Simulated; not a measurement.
What moves the pressure of ThS?

```xyz
2
Lattice="0.0000 2.8410 2.8410 2.8410 0.0000 2.8410 2.8410 2.8410 0.0000" Properties=species:S:1:pos:R:3 pbc="T T T"
Th    0.0000    0.0000    0.0000
S     2.8410    2.8410    2.8410
```

Atoms are numbered in the order listed.

The cell is COD entry 9008744, as deposited and not checked against the literature; nothing was relaxed.

Theory: DFT, PBE, all-electron LAPW, scalar-relativistic.

Numerical set-up: a Γ-centred 7×7×7 k mesh, Fermi–Dirac smearing of 0.03 eV, basis error target 1 meV/atom, no spin polarisation.

Spin–orbit coupling is off unless a change turns it on.

In this reference run the pressure is 2.1 GPa (positive in compression). Each change below is made alone, on the same k mesh, with fractional coordinates held unless an atom is moved; x, y and z are the Cartesian axes.

(1) Order the changes by the shift of the pressure, most negative first.
A. equal xy, yz and zx engineering shear strains of +3 %
B. volume scaled by 0.98
C. volume scaled by 1.02
D. no relativity
E. functional lda
F. functional r2scan

Results:

(1) E (-5.9 GPa), C (-2.4 GPa), A (+0.1 GPa), F (+0.5 GPa), B (+2.7 GPa), D (+9.7 GPa).

Timing: 7 timed runs behind this (inputs of 2 atoms) needed 2.1 to 12 s of wall time each (median 6 s), on one thread of AMD EPYC 9R45 (Zen 5) or Intel Xeon 6975P-C (Granite Rapids), where recorded. Some hosts were shared, and the program was a development build.
